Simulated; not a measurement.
## YIn: a vibration from a frozen displacement

All numbers below come from DFT r2SCAN, scalar-relativistic, plane waves, PAW. Cutoff 500 eV, Γ-centred 12×12×12 k-points, Gaussian smearing of 0.15 eV. No spin polarisation. Energies are free energies at this smearing, counted from the undisturbed cell; pressure is positive in compression.

Zero of the scan (as given, not relaxed at this level; it stands at -2.4 GPa, and it needn't be the usual structure):

```xyz
2
Lattice="3.8100 0.0000 0.0000 0.0000 3.8100 0.0000 0.0000 0.0000 3.8100" Properties=species:S:1:pos:R:3 pbc="T T T"
Y     1.9050    1.9050    1.9050
In    0.0000    0.0000    0.0000
```

Every In atom is moved by x along the Cartesian unit vector (-0.577, -0.577, -0.577); the cell and all other atoms stay fixed. The cell's volume is 55.31 Å³; the moved atoms weigh 114.818 u together and the others 88.906 u. Some rows repeat others by symmetry and weren't run.

| x (Å) | ΔE (meV/cell) | total force on the moved atoms along the move (eV/Å) | pressure (GPa) |
| --- | --- | --- | --- |
| -0.3000 | 126.74 | 0.9021 | -1.2078 |
| -0.2625 | 95.50 | 0.7656 | -1.4986 |
| -0.2250 | 69.20 | 0.6388 | -1.7476 |
| -0.1875 | 47.49 | 0.5201 | -1.9561 |
| -0.1500 | 30.10 | 0.4082 | -2.1251 |
| -0.1125 | 16.80 | 0.3016 | -2.2555 |
| -0.0750 | 7.43 | 0.1988 | -2.3482 |
| -0.0375 | 1.85 | 0.0987 | -2.4036 |
| 0.0000 | 0.00 | 0.0000 | -2.4220 |
| 0.0375 | 1.85 | -0.0987 | -2.4036 |
| 0.0750 | 7.43 | -0.1988 | -2.3482 |
| 0.1125 | 16.80 | -0.3016 | -2.2555 |
| 0.1500 | 30.10 | -0.4082 | -2.1251 |
| 0.1875 | 47.49 | -0.5201 | -1.9561 |
| 0.2250 | 69.20 | -0.6388 | -1.7476 |
| 0.2625 | 95.50 | -0.7656 | -1.4986 |
| 0.3000 | 126.74 | -0.9021 | -1.2078 |

**Question.** What frequency belongs to this motion?

**Answer.** The force constant is k = −dF/dx = 2.633 eV/Å², from the parabola through x = -0.0375, 0 and 0.0375. In every cell the moved atoms swing against the rest, so the mass is μ = m₁m₂/(m₁ + m₂) = 50.107 u, and ν̃ = 521.5 cm⁻¹ × √(|k|/μ) = 120 cm⁻¹, at this cell's pressure of -2.4 GPa. To first order in x, and within 1 %, the force on every atom lies along the move and, within each of the two groups, in proportion to the atom's mass, so this is itself a mode at the zone centre of this cell.

**Question.** How far does the harmonic law reach?

**Answer.** At x = -0.300 Å, kx²/2 = 118.47 meV against the computed 126.74 meV (+7.0 %): the well is still close to harmonic there.

**Question.** The pressure changes with x². What does that say about the frequency under compression?

**Answer.** With E = k(V)x²/2, k ∝ V^(−2γ) and x scaling with the cell as V^(1/3), P − P0 = −∂E/∂V = (2γ − 2/3) ΔE/V. At x = 0.0750 Å, V(P − P0) = 55.31 × 0.07380 / 160.2 eV = 25.48 meV and ΔE = 7.43 meV, so γ = 1/3 + V(P − P0)/(2ΔE) = 2.05. This is the Grüneisen parameter of the motion under uniform scaling of the cell: shrinking the cell evenly by 1 % in volume raises the frequency by about 2.05 %.

In a metal these slopes depend on the k mesh and the smearing.

Timing: 9 of the runs behind this (r2SCAN single point; inputs of 2 atoms) took 17 to 48 s of wall time each (median 30 s), on one thread of Arm Neoverse V1 or virtual AMD Turin (Zen 5). Launch command: `dft run input.yaml --threads 1 --pin off --max-ram 2560MiB --backend cpu --events-out ev --progress --plain --runs-dir out`. The hosts were shared, and the program was a development build.
